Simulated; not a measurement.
Crystal: PdPt.

```xyz
2
Lattice="1.3834 0.7987 4.5604 -1.3834 0.7987 4.5604 0.0000 -1.5974 4.5604" Properties=species:S:1:pos:R:3 pbc="T T T"
Pt    0.0000    0.0000    6.8406
Pd    0.0000    0.0000    0.0000
```

The cell comes from a database or a generator and needn't be the stable form of this composition.

Base run:

```yaml
Program: an electronic-structure code
Functional: PBEsol
Potentials_or_basis: all-electron LAPW, scalar-relativistic
Cutoff: 272 eV (chosen from the basis error)
Basis_error_allowed: 0.001 eV/atom
k_mesh: 11 × 11 × 11
Occupations: fermi-dirac, width 0.05 eV
Spin: no spin polarisation
```

Its results: pressure -5.8 GPa.

Problem. The run is repeated on the same cell with these changes: functional from PBEsol to r2SCAN. What comes out?

Solution. Pressure -0.8 GPa.

Wall times with 2 atoms in the input: PBEsol band structure, 79 s; r2SCAN band structure, 93 s. They ran on one thread of Arm Neoverse V2. This isn't a like-for-like benchmark. The hosts were shared with other jobs. The program was a development build.
